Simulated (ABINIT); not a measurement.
Crystal: CdO.

```
CELL_PARAMETERS angstrom
3.64389 0.00000 0.00000
-1.82195 3.15571 0.00000
0.00000 0.00000 5.72849
ATOMIC_POSITIONS crystal
Cd 0.33333 0.66667 0.99866
Cd 0.66667 0.33333 0.49866
O 0.33333 0.66667 0.38624
O 0.66667 0.33333 0.88624
```

Measurements of this composition are mostly on another form, of space group No. 225.

```yaml
Program: ABINIT 10.8.3 (patched build)
Task: single point
Functional: PBE
Potentials_or_basis: JTH PAW PBE v2.0
Cutoff: 626 eV
k_mesh: 8 × 8 × 5
Occupations: fermi-dirac, width 0.05 eV
Spin: no spin polarisation
```

On this cell: pressure 2.4 GPa; largest force 0.011 eV/Å; band gap on the k mesh none (metal or under the smearing width).

The same run follows on a disturbed copy (atoms moved at random, drawn with an rms of 0.05 Å):

```
Cd O
1.0
     3.64389    0.00000    0.00000
    -1.82195    3.15571    0.00000
     0.00000    0.00000    5.72849
Cd O
2 2
Direct
  0.33634 0.66832 0.00721
  0.67135 0.33559 0.50584
  0.32214 0.65185 0.38468
  0.65250 0.32506 0.88577
```

Question: What does the disturbed cell give?

Answer: The energy (extrapolated to zero smearing) moves by +8.1 meV/atom; pressure 2.7 GPa; largest force 0.453 eV/Å; band gap on the k mesh none (metal or under the smearing width).

Forces in eV/Å, atoms in the order of the input:
```
Cd  -0.207 -0.144 -0.344
Cd  -0.169 -0.265 -0.196
O    0.159  0.270  0.327
O    0.217  0.140  0.212
```

Stress tensor (GPa, compression positive):
```
 1.98 -0.22 -0.76
-0.22  1.24 -0.84
-0.76 -0.84  4.94
```

Of two timed runs behind this (PBE single point; inputs of 4 atoms), the shorter needed 28 s of wall time and the longer 2.5 min, on 4 MPI ranks of Arm Neoverse V1. Launch command: `mpirun --bind-to none -np 4 abinit run.abi > log 2>&1`. The hosts were shared with other jobs.
